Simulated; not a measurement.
**KAuF6: ab initio molecular dynamics**

All numbers below come from DFT PBEsol, scalar-relativistic, plane waves, PAW. The runs took a 420 eV cutoff, a shifted (0.5, 0.5, 0.5 steps) 2×2×2 mesh and Fermi–Dirac smearing (0.069 eV). The mesh is coarse. Spin–orbit coupling is left out, which matters for the heavy elements here. No spin polarisation.

16 atoms, starting at 1.02 times the perfect crystal's volume (space group R-3m, the cell as given, not relaxed at this level); Langevin thermostat at 800 K (friction 0.005 fs⁻¹), fixed cell; 49 steps of 2 fs. The run is short and not equilibrated.

First frame:

```yaml
crystal:
  lattice:
    - [-3.77282, -2.17824, 4.90896]
    - [3.77282, -2.17824, 4.90896]
    - [0.00000, 4.35648, 4.90896]
  atoms:
    - { symbol: K, position: [0.25000, 0.25000, 0.25000] }
    - { symbol: K, position: [0.75000, 0.75000, 0.75000] }
    - { symbol: Au, position: [0.00000, 0.00000, 0.00000] }
    - { symbol: Au, position: [0.50000, 0.50000, 0.50000] }
    - { symbol: F, position: [0.47465, 0.47465, 0.80400] }
    - { symbol: F, position: [0.97465, 0.97465, 0.30400] }
    - { symbol: F, position: [0.80400, 0.47465, 0.47465] }
    - { symbol: F, position: [0.30400, 0.97465, 0.97465] }
    - { symbol: F, position: [0.47465, 0.80400, 0.47465] }
    - { symbol: F, position: [0.97465, 0.30400, 0.97465] }
    - { symbol: F, position: [0.69600, 0.02535, 0.02535] }
    - { symbol: F, position: [0.19600, 0.52535, 0.52535] }
    - { symbol: F, position: [0.02535, 0.02535, 0.69600] }
    - { symbol: F, position: [0.52535, 0.52535, 0.19600] }
    - { symbol: F, position: [0.02535, 0.69600, 0.02535] }
    - { symbol: F, position: [0.52535, 0.19600, 0.52535] }
```

| Property | Result |
| --- | --- |
| Mean temperature over the second half | 497 K |
| Mean pressure over the second half (kinetic part included) | 1.7 GPa |
| Mean potential energy above the perfect crystal (as given, at volume ratio 1; besides heat the difference comes from the volume, 2 % larger, and the crystal's own forces of up to 0.88 eV/Å and pressure of 4.4 GPa; its own run had another smearing, without effect beside its gap) | 31 meV/atom |
| Mean-square drift of Au from first to last step (mean shift of all atoms removed) | 0.03 Å² |
| Mean-square drift of F from first to last step (mean shift of all atoms removed) | 0.12 Å² |
| Mean-square drift of K from first to last step (mean shift of all atoms removed) | 0.16 Å² |

Pair distribution functions g(r), second half of the run, up to half the cell's height:

```
r (Å) Au-F  F-F  F-K
 1.75   0.0  0.0  0.0
 1.85   9.5  0.0  0.0
 1.95  16.5  0.0  0.0
 2.05   0.3  0.0  0.0
 2.15   0.0  0.0  0.0
 2.25   0.0  0.0  0.0
 2.35   0.0  0.0  0.0
 2.45   0.0  0.4  1.4
 2.55   0.0  2.2  3.2
 2.65   0.0  3.2  2.5
 2.75   0.0  3.9  3.3
 2.85   0.0  2.3  1.9
```

Along the run (potential energy from its first value; pressure with the kinetic part):

```tsv
t (fs)	T (K)	ΔE_pot (meV/atom)	P (GPa)
0.0	750	0.0	3.1
4.0	738	-0.8	0.9
8.0	586	9.1	-1.1
12.0	503	22.0	-2.5
16.0	437	32.2	-3.4
20.0	366	36.8	-3.7
24.0	360	34.4	-3.3
28.0	440	27.4	-2.3
32.0	454	20.8	-0.6
36.0	495	19.8	1.7
40.0	400	26.9	4.0
44.0	400	36.3	5.8
48.0	344	40.9	6.5
52.0	406	34.9	5.9
56.0	526	25.3	4.3
60.0	550	21.6	2.4
64.0	536	26.2	0.5
68.0	478	35.4	-0.9
72.0	393	45.4	-1.7
76.0	405	50.9	-1.8
80.0	474	48.9	-1.2
84.0	505	41.6	0.0
88.0	560	35.0	1.7
92.0	595	34.1	3.7
96.0	598	39.3	5.6
```

Cost: 1 run of about 11 core-minutes (earlier runs that led there not counted), on Arm Neoverse N1 (shared hosts).